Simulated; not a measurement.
Crystal: TaSeS.

```
CELL_PARAMETERS angstrom
3.43333 0.00000 0.00000
-1.71666 2.97335 0.00000
0.00000 0.00000 6.39995
ATOMIC_POSITIONS crystal
Ta 0.00000 0.00000 0.01060
Se 0.66667 0.33333 0.74391
S 0.33333 0.66667 0.24549
```

The cell comes from a database or a generator and needn't be the stable form of this composition.

| Property | Result |
| --- | --- |
| Program | unnamed code |
| Task | relaxation of cell and atoms |
| Functional | PBEsol |
| Potentials or basis | built-in PAW |
| Cutoff | 420 eV (not typed: the program's choice for these potentials) |
| k mesh | 9 × 9 × 4 |
| Occupations | fermi-dirac, width 0.05 eV |
| Spin | no spin polarisation |

At the start: volume 21.78 Å³/atom.

Where does the relaxation end?

It ends after 7 steps and the volume is 20.06 Å³/atom (-7.9 %); space group P3m1 (No. 156, to 0.05 Å).

The path:
| step | energy change (eV) | largest force (eV/Å) | volume (Å³) |
| --- | --- | --- | --- |
| 1 | 0.0000 | 0.4253 | 65.33 |
| 2 | -0.0071 | 0.6520 | 59.44 |
| 3 | -0.0431 | 0.0358 | 61.39 |
| 4 | -0.0455 | 0.0065 | 60.61 |
| 5 | -0.0459 | 0.0074 | 60.02 |
| 6 | -0.0459 | 0.0020 | 60.18 |
| 7 | -0.0453 | 0.0022 | 60.18 |

Final structure:
```
Ta Se S
1.0
     3.37271    0.00000    0.00000
    -1.68636    2.92086    0.00000
     0.00000    0.00000    6.10895
Ta Se S
1 1 1
Direct
  0.00000 0.00000 0.01058
  0.66667 0.33333 0.73266
  0.33333 0.66667 0.25676
```

Caveat: the plane-wave basis is chosen anew once the cell has moved, so the energies of steps on either side of that aren't comparable; this functional lacks dispersion, which binds the layers, so the pressure and a relaxed spacing across them are unreliable; the PAW data sets come from PBE, with cores solved anew for the run's functional, which leaves a small shift of forces and pressure.

Run time: the PBEsol cell relaxation behind this (3 atoms in its input) needed 26 s (wall time) on 2 threads of Arm Neoverse V1, with a peak memory of 0.41 GiB. Command: `dft run input.yaml --threads 2 --pin off --max-ram 5632MiB --backend cpu --events-out ev --progress --plain --runs-dir out`. The host was shared, so the time is rough. The program was a development build.
